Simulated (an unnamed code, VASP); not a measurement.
**HfO2: VASP and the unnamed code over several settings**

```xyz
6
Lattice="3.5580 0.0000 0.0000 0.0000 3.5580 0.0000 0.0000 0.0000 5.1719" Properties=species:S:1:pos:R:3 pbc="T T T"
Hf    0.0000    0.0000    0.0000
Hf    1.7790    1.7790    2.5859
O     0.0000    1.7790    1.0199
O     1.7790    0.0000    1.5660
O     1.7790    0.0000    4.1519
O     0.0000    1.7790    3.6059
```

Measurements of this composition are mostly on another form, of space group No. 14.

Single points on this cell with VASP 6.6.1 and the unnamed code. Each row is one pair of runs. Alike in all rows: spin: off; k mesh: 8 × 8 × 5; VASP's potentials, cutoff: VASP PAW PBE potentials, release 64 (Hf_pv, O), 520 eV; the unnamed code's potentials, cutoff: unnamed-code PAW, 420 eV.

| level | smearing | gap on the k mesh at the Fermi level (eV), VASP | gap on the k mesh at the Fermi level (eV), the unnamed code | least direct gap on the mesh (eV), VASP | least direct gap on the mesh (eV), the unnamed code | pressure (GPa), VASP | pressure (GPa), the unnamed code |
| --- | --- | --- | --- | --- | --- | --- | --- |
| PBE | gaussian, width 0.011 eV | 4.76 | 4.78 | 4.83 | 4.84 | 6.5 | 10.0 |
| PBE | gaussian, width 0.013 eV | 4.76 | 4.78 | 4.83 | 4.84 | 6.5 | 10.0 |
| PBE | gaussian, width 0.014 eV | 4.76 | 4.78 | 4.83 | 4.84 | 6.5 | 10.0 |

Gap on the k mesh at the fermi level (eV): the two programs differ by at most 0.015; least direct gap on the mesh (eV): the two programs differ by at most 0.006; pressure (GPa): the two programs differ by at most 3.48.

Caveats: spin-orbit coupling is left out, which moves the levels of the heavy elements; an odd mesh through Γ misses points on the zone boundary, where band edges often lie (VASP); odd divisions of the mesh miss points on the zone boundary, where band edges often lie, so the gap on the mesh can be too wide (unnamed code); the pressure holds a Pulay correction of +0.8 GPa for the finite cutoff (unnamed code).

Wall times: PBE single point in the unnamed code (3 runs), 1.1 to 2.5 s each on 2 threads. They ran on various AMD EPYC and Intel Xeon processors. Each time covers all that its run computed. The hosts were shared, so the times are rough. The unnamed code was a development build.
